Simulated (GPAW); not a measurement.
# LiH (Fm-3m) in GPAW: settings compared, part 2 of 2

GPAW 26.7.0. Earlier steps stand in the parts before.

### 3 Band structure, PBE

File run.py:

```python
from ase import Atoms
from ase.dft.bandgap import bandgap
from ase.io import write
from ase.units import GPa
from gpaw import GPAW, PW

atoms = Atoms(['Li', 'H'],
              cell=[[0.0, 2.03675, 2.03675],
                    [2.03675, 0.0, 2.03675],
                    [2.03675, 2.03675, 0.0]],
              scaled_positions=[[0.0, 0.0, 0.0],
                                [0.5, 0.5, 0.5]],
              pbc=True)

calc = GPAW(mode=PW(800),
            xc='PBE',
            kpts={'size': (11, 11, 11), 'gamma': True},
            occupations={'name': 'fermi-dirac', 'width': 0.05},
            nbands=8,
            convergence={'density': 1e-05, 'energy': 1e-05},
            maxiter=150,
            txt='gpaw.txt')
atoms.calc = calc
energy = atoms.get_potential_energy()
forces = atoms.get_forces()
stress = atoms.get_stress()
calc.write('gs.gpw')
write('result.traj', atoms)
print(f'Energy: {energy:.6f} eV')
print('Forces (eV/A):')
print(forces.round(4))
print('Stress (GPa):', (stress / GPa).round(3))
print('Fermi level:', round(calc.get_fermi_level(), 4), 'eV')
print(f'Gap: {bandgap(calc)[0]:.4f} eV, direct: {bandgap(calc, direct=True)[0]:.4f} eV')

path = atoms.cell.bandpath('GXWKGLUWLK,UX', npoints=100, eps=1e-4)
bs_calc = calc.fixed_density(kpts=path, symmetry='off', nbands=14,
                             convergence={'bands': 'CBM+6.0', 'eigenstates': 1e-6}, txt='bands.txt')
bs = bs_calc.band_structure()
bs.write('bs.json')
print(f'Gap on the path: {bandgap(bs_calc)[0]:.4f} eV')
```

Potentials or basis: GPAW PAW data sets (gpaw-data 1.2.1), pw.

The run is started by

```sh
$ OMP_NUM_THREADS=1 python run.py
```

gpaw.txt:

```text
__  _  _
 | _ |_)|_||  |
 |__||  | ||/\| - 26.7.0

Input parameters:
  mode=PW(ecut=800.0),
  convergence={'density': 1e-05, 'energy': 1e-05},
  kpts=MonkhorstPack(size=(11, 11, 11), gamma=True),
  maxiter=150,
  nbands=8,
  occupations=Occupations(name='fermi-dirac', width=0.05),
  xc=XC(name='PBE')

Diagonalizing LCAO Hamiltonian
Converting LCAO to pw mode

              H

       Li

Atoms  # Å, Bohr magnetons
|   | symbol |        x |        y |        z |    initial magnetic moments |
|---|--------|----------|----------|----------|-----------------------------|
| 0 |     Li | 0.000000 | 0.000000 | 0.000000 | ( 0.0000,  0.0000,  0.0000) |
| 1 |      H | 2.036750 | 2.036750 | 2.036750 | ( 0.0000,  0.0000,  0.0000) |

Unit cell  # Å
| periodic |        x |        y |        z |  lengths |    angles |
|----------|----------|----------|----------|----------|-----------|
|      yes | 0.000000 | 2.036750 | 2.036750 | 2.880399 | 60.000000 |
|      yes | 2.036750 | 0.000000 | 2.036750 | 2.880399 | 60.000000 |
|      yes | 2.036750 | 2.036750 | 0.000000 | 2.880399 | 60.000000 |

Number of symmetries: 48
Symmetry operations  # r_c * U_cc + t_c -> r_c
|    | kind |            matrix            |
|----|------|------------------------------|
|  0 |  σ   |  1, 0, 0,  1, 0,-1,  1,-1, 0 |
|  1 |  C2  |  1, 0, 0,  1,-1, 0,  1, 0,-1 |
|  2 |  E   |  1, 0, 0,  0, 1, 0,  0, 0, 1 |
|  3 |  σ   |  1, 0, 0,  0, 0, 1,  0, 1, 0 |
|  4 |  C4  |  1, 0,-1,  1, 0, 0,  1,-1, 0 |
|  5 |  S6  |  1, 0,-1,  1,-1, 0,  1, 0, 0 |
|  6 |  σ   |  1, 0,-1,  0, 1,-1,  0, 0,-1 |
|  7 |  C3  |  1, 0,-1,  0, 0,-1,  0, 1,-1 |
[... 163 lines left out ...]
- Maximum [total energy] change in last 3 cyles: 1e-05 eV / valence electron
- Maximum integral of absolute [eigenst]ate change: 4e-08 eV^2 / valence electron
maximum number of iterations: 150

SCF iterations
|iter     | |      energy | eigst |  dens |
|---------|-|-------------|-------|-------|
|iter:   1| |   -6.295182 | -0.35 |       |
|iter:   2| |   -6.270029 | -3.36 | -0.56 |
|iter:   3| |   -6.108225 | -2.47 | -0.59 |
|iter:   4| |   -6.104339 | -3.34 | -1.26 |
|iter:   5| |   -6.104610 | -4.28 | -1.96 |
|iter:   6| |   -6.104629 | -5.66 | -2.65 |
|iter:   7| |   -6.104628c| -7.18 | -4.14 |
|iter:   8| |   -6.104628c| -7.39 | -4.48 |
|iter:   9| |   -6.104628c| -8.51c| -5.22c|

Converged in 9 steps
Energy contributions relative to reference atoms: (reference = -215.277982)

Energy contributions:
  Kinetic:           5.346343
  Coulomb:          -5.649605
  Zero:             -0.009886
  External:          0.000000
  Xc:               -5.791480
  Entropy:          -0.000000
  Spinorbit:         0.000000
  ----------------------------
  Free energy:      -6.104628
  Extrapolated:     -6.104628

dipole moment: (-2.336755, -2.336755, -2.336755)  # |e|*Ang

Fermi level: 0.570
Eigenvalues  # (at kpt = [0.000, 0.000, 0.000])
| band index |      eig [eV] | occ [0-2] |
|------------|---------------|-----------|
|          0 |        -5.650 |     2.000 |
|          1 |        15.083 |     0.000 |
|          2 |        17.137 |     0.000 |
|          3 |        17.137 |     0.000 |
|          4 |        17.137 |     0.000 |
|          5 |        21.860 |     0.000 |
|          6 |        21.860 |     0.000 |
|          7 |        21.860 |     0.000 |

Gap: 3.187 eV
Transition (v -> c):
  (s=0, k=49, n=0, [0.45, 0.45, -0.09]) -> (s=0, k=49, n=1, [0.45, 0.45, -0.09])
No difference between direct/indirect transitions

Forces  # eV/Ang
|       x |       y |        z |
|---------|---------|----------|
| 0.00000 | 0.00000 | -0.00000 |  # Li   0
| 0.00000 | 0.00000 |  0.00000 |  # H    1

Stress tensor  # eV/Ang^3
|        x |         y |         z |
|----------|-----------|-----------|
| 0.007562 |  0.000000 |  0.000000 |
| 0.000000 |  0.007562 | -0.000000 |
| 0.000000 | -0.000000 |  0.007562 |

# Writing to gs.gpw (mode='')
```

Hardware: 1 thread of Arm Neoverse V2, shared host.

Results:

* Free energy: -6.1046 eV
* Pressure: -1.2 GPa
* Band gap on the k mesh: 3.19 eV, direct
* Band gap along the path: 3.00 eV, direct

Levels at the corners of the path, in eV from the valence-band top:
| point | band 1 | band 2 | band 3 |
| --- | --- | --- | --- |
| Γ | -5.28 | 15.45 | 17.51 |
| X | 0.00 | 3.00 | 10.59 |
| W | -0.21 | 5.22 | 5.22 |
| K | -0.48 | 4.12 | 7.42 |
| Γ | -5.28 | 15.45 | 17.51 |
| L | -2.51 | 4.80 | 13.25 |
| U | -0.48 | 4.12 | 7.42 |
| W | -0.21 | 5.22 | 5.22 |
| L | -2.51 | 4.80 | 13.25 |
| K | -0.48 | 4.12 | 7.42 |
| U | -0.48 | 4.12 | 7.42 |
| X | 0.00 | 3.00 | 10.59 |

Caveat: the mesh misses the band edges, which the band path finds closer together.

### 4 Single point, TB-mBJ

File run.py:

```python
from ase import Atoms
from ase.dft.bandgap import bandgap
from ase.io import write
from gpaw import GPAW, PW

atoms = Atoms(['Li', 'H'],
              cell=[[0.0, 2.03675, 2.03675],
                    [2.03675, 0.0, 2.03675],
                    [2.03675, 2.03675, 0.0]],
              scaled_positions=[[0.0, 0.0, 0.0],
                                [0.5, 0.5, 0.5]],
              pbc=True)

calc = GPAW(mode=PW(800),
            xc='TB09',
            kpts={'size': (12, 12, 12), 'gamma': True},
            occupations={'name': 'fermi-dirac', 'width': 0.05},
            nbands=8,
            convergence={'density': 1e-05, 'energy': 1e-05},
            eigensolver='cg',
            maxiter=150,
            txt='gpaw.txt')
atoms.calc = calc
energy = atoms.get_potential_energy()
calc.write('gs.gpw')
write('result.traj', atoms)
print('Fermi level:', round(calc.get_fermi_level(), 4), 'eV')
print(f'Gap: {bandgap(calc)[0]:.4f} eV, direct: {bandgap(calc, direct=True)[0]:.4f} eV')
```

Potentials or basis: GPAW PAW data sets for LDA (gpaw-data 1.2.1), pw.

The run is started by

```sh
$ OMP_NUM_THREADS=1 python run.py
```

gpaw.txt:

```text
___ ___ ___ _ _ _
 |   |   |_  | | | |
 | | | | | . | | | |
 |__ |  _|___|_____|  26.7.0
 |___|_|

Input parameters:
  convergence: {density: 1e-05,
                energy: 1e-05}
  eigensolver: cg
  kpts: {gamma: True,
         size: (12, 12, 12)}
  maxiter: 150
  mode: {ecut: 800.0,
         name: pw}
  nbands: 8
  occupations: {name: fermi-dirac,
                width: 0.05}
  xc: TB09

System changes: positions, numbers, cell, pbc, initial_charges, initial_magmoms

Initialize ...

species:
  Li:
    name:    Lithium
    Z:       3.0
    valence: 1
    core:    2
    charge:  0.0  # [|e|]
    compensation charges:
      type: gauss
      rc: 0.33  # [Å]
      lmax: 2
    cutoffs:
      filter: 1.91  # [Å]
      core: 2.55  # [Å]
    projectors
    | kind |    occ | energy [eV] | rcut [Å] |
    |------|--------|-------------|----------|
    |   2s |  1.000 |      -2.874 |    1.058 |
    |   2p |  0.000 |      -1.126 |    1.058 |
    |    s |        |      24.338 |    1.058 |

[... 163 lines left out ...]
iter:   6    50.910086   -1.86  -0.92
iter:   7    51.318072   -1.80  -0.96
iter:   8    51.535833   -1.53  -1.15
iter:   9    51.654697   -2.35  -1.37
iter:  10    51.666676   -2.85  -1.42
iter:  11    51.803624   -1.77  -1.45
[... 15 lines left out ...]
iter:  27    52.132846   -5.40  -3.36
iter:  28    52.133344   -5.77  -4.08
iter:  29    52.133247   -6.07  -4.00
iter:  30    52.133821   -7.31  -4.29
iter:  31    52.133766   -7.63c -4.21
iter:  32    52.133533   -7.44c -4.13
iter:  33    52.131922   -6.46  -4.01
iter:  34    52.132021   -6.95  -4.65
iter:  35    52.131472   -7.71c -4.49
iter:  36    52.132247   -7.11  -4.44
iter:  37    52.131480   -7.00  -4.31
iter:  38    52.132048   -7.26  -4.35
iter:  39    52.131639   -7.58c -4.41
iter:  40    52.131930   -7.79c -4.54
iter:  41    52.131784   -8.04c -4.60
iter:  42    52.131891   -8.53c -5.03c
iter:  43    52.131802   -8.87c -4.92
iter:  44    52.131809   -8.53c -5.69c
iter:  45    52.131791c  -8.65c -5.54c

Converged after 45 iterations.

Dipole moment: (-0.000000, 0.000000, 0.000000) |e|*Ang

Energy contributions relative to reference atoms: (reference = -211.737754)

Kinetic:         +7.683727
Potential:       -6.824610
External:        +0.000000
XC:             +51.280973
Entropy (-ST):   +0.000000
Local:           -0.008299
SIC:             +0.000000
--------------------------
Free energy:    +52.131791
Extrapolated:   +52.131791

Showing only first 2 kpts
 Kpt  Band  Eigenvalues  Occupancy
  0     0     -5.96257    2.00000
  0     1     15.00643    0.00000
  0     2     17.85213    0.00000

  1     0     -5.79698    2.00000
  1     1     14.11738    0.00000
  1     2     16.73398    0.00000

Fermi level: 1.03662

Gap: 4.691 eV
Transition (v -> c):
  (s=0, k=65, n=0, [0.50, 0.50, -0.00]) -> (s=0, k=65, n=1, [0.50, 0.50, -0.00])
No difference between direct/indirect transitions
Writing to gs.gpw (mode='')
```

Results:

```yaml
Band_gap_on_the_k_mesh: 4.69 eV, direct
```

Caveat: a model potential gives levels but no total energy; the PAW data sets were made with another functional, which shifts forces and pressure a little.

### 5 Overview

| task | level | potentials or basis | k mesh | band path | band points | gap on the mesh (eV) |
| --- | --- | --- | --- | --- | --- | --- |
| equation of state | r2SCAN | GPAW PAW data sets (gpaw-data 1.2.1), pw | 11 × 11 × 11 | - | - | - |
| band structure | PBE | GPAW PAW data sets (gpaw-data 1.2.1), pw | 11 × 11 × 11 | GXWKGLUWLK,UX | 100 | 3.19 |
| single point | TB-mBJ | GPAW PAW data sets for LDA (gpaw-data 1.2.1), pw | 12 × 12 × 12 | - | - | 4.69 |

Alike in all rows: no spin polarisation; cell as given; cutoff (eV) 800; smearing fermi-dirac 0.05 eV.

Caveats: the PAW data sets were made with another functional, which shifts forces and pressure a little (some runs); the mesh misses the band edges, which the band path finds closer together (some runs); a model potential gives levels but no total energy (some runs).

Absolute energies hang on the potentials; compare differences alone.
